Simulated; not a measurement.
CH3 on the (001) surface of WS₂, space group R3m (No. 160) (top face towards +c; held atoms: 1, 2, 3, 4), one molecule per 34.5 Å². Starting structure (open bond down, lowest atom C over a hollow S-S-S site; the molecule's atoms stand last):

```yaml
crystal:
  lattice:
    - [6.31441, 0.00000, 0.00000]
    - [-3.15720, 5.46844, 0.00000]
    - [0.00000, 0.00000, 21.51807]
  atoms:
    - { symbol: S, position: [0.66667, 0.33333, 0.37178] }
    - { symbol: S, position: [0.66667, 0.83333, 0.37178] }
    - { symbol: S, position: [0.16667, 0.33333, 0.37178] }
    - { symbol: S, position: [0.16667, 0.83333, 0.37178] }
    - { symbol: W, position: [0.33333, 0.16667, 0.44507] }
    - { symbol: W, position: [0.33333, 0.66667, 0.44507] }
    - { symbol: W, position: [0.83333, 0.16667, 0.44507] }
    - { symbol: W, position: [0.83333, 0.66667, 0.44507] }
    - { symbol: S, position: [0.66667, 0.33333, 0.51836] }
    - { symbol: S, position: [0.66667, 0.83333, 0.51836] }
    - { symbol: S, position: [0.16667, 0.33333, 0.51836] }
    - { symbol: S, position: [0.16667, 0.83333, 0.51836] }
    - { symbol: C, position: [0.50000, 0.50000, 0.58388] }
    - { symbol: H, position: [0.66282, 0.66159, 0.60121] }
    - { symbol: H, position: [0.33841, 0.50123, 0.60121] }
    - { symbol: H, position: [0.49877, 0.33718, 0.60121] }
```

Computed with an electronic-structure code, DFT PBE+D3(BJ), scalar-relativistic, plane waves, PAW. Settings: cutoff 420 eV, Γ-centred mesh 3×3×1 on the computed 16-atom cell, Gaussian smearing of 0.05 eV; collinear spin. The cell repeats along c with a dipole correction in the vacuum.

E_ads is per molecule, from the clean relaxed slab and the free relaxed molecule; negative means bound; no zero-point or thermal terms, forces under 0.04 eV/Å, and the free molecule is spin-polarised where open-shell. Heights count from the highest slab atom.

Question: How strongly does it adsorb?

Answer: -0.21 eV.

Question: Does the molecule survive, and how close does it come to the surface?

Answer: It stays whole. Its lowest atom lies 2.82 Å over the highest slab atom; shortest contacts H–S 3.23 Å.

Question: How does the dipole along +c change?

Answer: The dipole changes by +0.034 e·Å a cell.

Each end is the local minimum that its start leads to.

The reference crystal is a form of WS2, which isn't its usual structure.

Wall time of the runs, where recorded: PBE+D3(BJ) single point (3 runs, 4 to 16 atoms), 8.8 to 30 s each on 4 threads; PBE+D3(BJ) cell relaxation (3 atoms), 29 s on one thread; PBE+D3(BJ) relaxation (4 runs, 4 to 16 atoms), 19 s to 7.2 min each on 1 to 4 threads. They ran on various AMD EPYC, Arm Neoverse and Intel Xeon processors (where recorded). Launch command of the longest: `dft run input.yaml --threads 4 --pin off --max-ram 10240MiB --backend cpu --events-out ev --progress --plain --runs-dir out`. This isn't a like-for-like benchmark. Some hosts were shared, and the program was a development build.
